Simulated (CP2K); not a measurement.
The system is SiO2.

```
Si O
1.0
     5.06907    0.00000    0.00000
    -2.53454    4.38995    0.00000
     0.00000    0.00000    8.55849
Si O
4 8
Direct
  0.33333 0.66667 0.43713
  0.33333 0.66667 0.06287
  0.66667 0.33333 0.56287
  0.66667 0.33333 0.93713
  0.42126 0.00000 0.00000
  0.33333 0.66667 0.25000
  0.66667 0.33333 0.75000
  0.00000 0.57874 0.50000
  0.57874 0.57874 0.00000
  0.57874 0.00000 0.50000
  0.42126 0.42126 0.50000
  0.00000 0.42126 0.00000
```

The cell comes from a database or a generator and needn't be the stable form of this composition.

Base run:

```yaml
Program: CP2K 2026.2
Functional: PBE
Potentials_or_basis: GTH_POTENTIALS Si GTH-PBE-q4, O GTH-PBE-q6; DZVP-MOLOPT-SR-GTH basis
Density_cutoff: 9524 eV
k_mesh: 5 × 5 × 3
Occupations: fermi-dirac, width 0.05 eV
Spin: no spin polarisation
```

Its results: pressure 4.4 GPa; largest force 0.391 eV/Å.

The run is repeated on the same cell with these changes: potentials or basis from GTH_POTENTIALS Si GTH-PBE-q4, O GTH-PBE-q6; DZVP-MOLOPT-SR-GTH basis to GTH_POTENTIALS Si GTH-PBE-q4, O GTH-PBE-q6; TZVP-MOLOPT-GTH basis; basis sets from Si DZVP-MOLOPT-SR-GTH-q4, O DZVP-MOLOPT-SR-GTH-q6 to Si TZVP-MOLOPT-GTH-q4, O TZVP-MOLOPT-GTH-q6. What comes out?

Pressure 3.3 GPa; largest force 0.227 eV/Å.

Caveats: the basis of atomic orbitals isn't converged, which shifts pressures, moduli and gaps.

Timing: of two timed runs behind this (PBE band structure; inputs of 12 atoms), the shorter took 28 s of wall time and the longer 79 s, on 2 MPI ranks of Arm Neoverse V1. Launch command: `OMP_NUM_THREADS=1 mpirun -n 2 cp2k.psmp -i sio2_bands.inp -o sio2_bands.out`. The hosts were shared, so the times are rough.
